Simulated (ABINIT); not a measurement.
Runs of ABINIT 10.8.3 (patched build) on BaSi2. The structure is trigonal, space group P-3m1 (No. 164). The conventional cell has a = 4.062 Å, b = 4.062 Å, c = 5.409 Å, α = 90.00°, β = 90.00°, γ = 120.00°. Ba (site symmetry -3m) has 6 Si at 3.33 Å as nearest neighbours. Si (site symmetry 3m) is surrounded by 3 Si at 2.45 Å. The cell is a database's computed one.

```csv
task,level,potentials or basis,k mesh,cutoff (eV),fine-grid cutoff,mesh quality,gap on the mesh (eV),pressure (GPa),largest force (eV/Å)
band structure,SOGGA,JTH PAW PBE v2.0,8 × 8 × 5,408,816.342 eV,not flagged,none,-2.8,0.02
single point,PBEsol,JTH PAW PBE v2.0,6 × 6 × 4,408,816.342 eV,not flagged,none,-2.1,0.15
band structure,LDA,PseudoDojo NC SR LDA v0.4.1 standard,8 × 8 × 5,599,-,not flagged,none,-3.5,0.06
band structure,PBEsol,JTH PAW PBE v2.0,8 × 8 × 5,408,816.342 eV,not flagged,none,-2.0,0.03
band structure,PBEsol,PseudoDojo NC SR PBEsol v0.4 stringent,8 × 8 × 5,762,-,not flagged,none,-2.2,0.04
single point,PBEsol,JTH PAW PBE v2.0,3 × 3 × 2,408,816.342 eV,coarse,none,(a),0.58
band structure,LDA-PZ,JTH PAW LDA v2.0,8 × 8 × 5,408,816.342 eV,not flagged,none,-3.3,(b)
```

Alike in all rows: no spin polarisation; cell as given; smearing fermi-dirac 0.05 eV.

**Question.** Estimate the missing entries.

**Answer.** (a) -2.4; (b) 0.05.

Caveats: some runs use coarse meshes; this set's barium file shifts pressures by 1.5 GPa and gaps by 0.1 eV against other sets (some runs); spin-orbit coupling is left out, which moves the levels of the heavy elements (some runs); the PAW data sets were made with another functional, which shifts forces and pressure a little (some runs); this release of the barium file is off (some runs).

A k mesh can miss the band edges, and the runs leave out spin-orbit coupling on Ba.

A gap of «none» marks a metal or a gap under the smearing width.

Runs at the PBE level aren't shown here.

Wall times with 3 atoms in the input: PBEsol single point (2 runs), 11 to 20 s each; LDA-PZ band structure, 50 s; LDA band structure, 63 s; SOGGA band structure, 77 s; PBEsol band structure (2 runs), 57 s to 1.9 min each. They ran on one thread of Arm Neoverse V2. Launch command: `abinit run.abi > log 2>&1`. Each time covers all that its run computed. The hosts were shared, so the times are rough.
